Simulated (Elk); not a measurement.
# SrCd (Pm-3m): loss function against momentum transfer

```yaml
crystal:
  lattice:
    - [4.00300, 0.00000, 0.00000]
    - [0.00000, 4.00300, 0.00000]
    - [0.00000, 0.00000, 4.00300]
  atoms:
    - { symbol: Sr, position: [0.50000, 0.50000, 0.50000] }
    - { symbol: Cd, position: [0.00000, 0.00000, 0.00000] }
```

Unless marked otherwise, the numbers come from PBEsol, all-electron APW+lo in Elk 11.2.3 with local patches, scalar-relativistic. k mesh 6×6×6, line width of 0.190 eV, RKmax 7.5. Cell and positions are as listed in the database, not relaxed.

Random-phase approximation with local fields up to 1.8 bohr⁻¹ and an energy cutoff (emaxrf) of 36 eV, q along [111], window to 25 eV, curves smoothed by a further Gaussian of 0.3 eV.

**Question.** Where does the highest loss peak inside the window lie at each momentum transfer?

**Answer.** 

| q (Å⁻¹) | peak (eV) | height |
| --- | --- | --- |
| 0.453 | 11.93 | 1.40 |
| 0.906 | 13.33 | 0.99 |
| 1.359 | 16.65 | 0.50 |

The highest peak can change from one feature to another as q grows.

**Question.** Tabulate −Im 1/ε(q, E).

**Answer.** 

| E (eV) | q = 0.45 | q = 0.91 | q = 1.36 |
| --- | --- | --- | --- |
| 0.8 | 0.024 | 0.037 | 0.031 |
| 1.4 | 0.044 | 0.064 | 0.046 |
| 2.0 | 0.077 | 0.079 | 0.058 |
| 2.6 | 0.117 | 0.093 | 0.084 |
| 3.2 | 0.139 | 0.134 | 0.110 |
| 3.8 | 0.185 | 0.161 | 0.130 |
| 4.4 | 0.254 | 0.224 | 0.152 |
| 5.0 | 0.334 | 0.271 | 0.169 |
| 5.6 | 0.444 | 0.323 | 0.155 |
| 6.2 | 0.508 | 0.329 | 0.179 |
| 6.8 | 0.545 | 0.308 | 0.178 |
| 7.4 | 0.515 | 0.273 | 0.168 |
| 8.0 | 0.682 | 0.312 | 0.197 |
| 8.6 | 0.755 | 0.380 | 0.213 |
| 9.2 | 0.771 | 0.404 | 0.227 |
| 9.8 | 0.899 | 0.477 | 0.261 |
| 10.4 | 0.964 | 0.540 | 0.294 |
| 11.0 | 1.113 | 0.640 | 0.342 |
| 11.6 | 1.356 | 0.808 | 0.390 |
| 12.2 | 1.358 | 0.813 | 0.397 |
| 12.8 | 0.964 | 0.912 | 0.379 |
| 13.4 | 0.672 | 0.985 | 0.404 |
| 14.0 | 0.403 | 0.780 | 0.396 |
| 14.6 | 0.304 | 0.526 | 0.441 |
| 15.2 | 0.258 | 0.441 | 0.403 |
| 15.8 | 0.240 | 0.395 | 0.397 |
| 16.4 | 0.260 | 0.352 | 0.478 |
| 17.0 | 0.247 | 0.316 | 0.458 |
| 17.6 | 0.240 | 0.307 | 0.387 |
| 18.2 | 0.247 | 0.317 | 0.366 |
| 18.8 | 0.284 | 0.329 | 0.356 |
| 19.4 | 0.289 | 0.329 | 0.381 |
| 20.0 | 0.326 | 0.351 | 0.371 |
| 20.6 | 0.404 | 0.422 | 0.431 |
| 21.2 | 0.351 | 0.377 | 0.448 |
| 21.8 | 0.351 | 0.355 | 0.409 |
| 22.4 | 0.333 | 0.318 | 0.375 |
| 23.0 | 0.334 | 0.295 | 0.347 |
| 23.6 | 0.320 | 0.276 | 0.306 |
| 24.2 | 0.292 | 0.273 | 0.299 |
| 24.8 | 0.356 | 0.341 | 0.368 |

Caveats: filled d bands lie too high at this level, so their transitions start too early; this read-out of Elk was held against a second program or published values on a few crystals only; spectra summed at the mesh points alone; local fields cut at few waves; the k mesh is coarse, so small wiggles aren't features, and a higher peak can lie above the window.

Timing: 3 timed runs behind this (inputs of 2 atoms) took 4.3 min of wall time each, on one thread of Arm Neoverse N1. Launch command: `OMP_NUM_THREADS=1 elk`. The hosts were shared, so the times are rough.
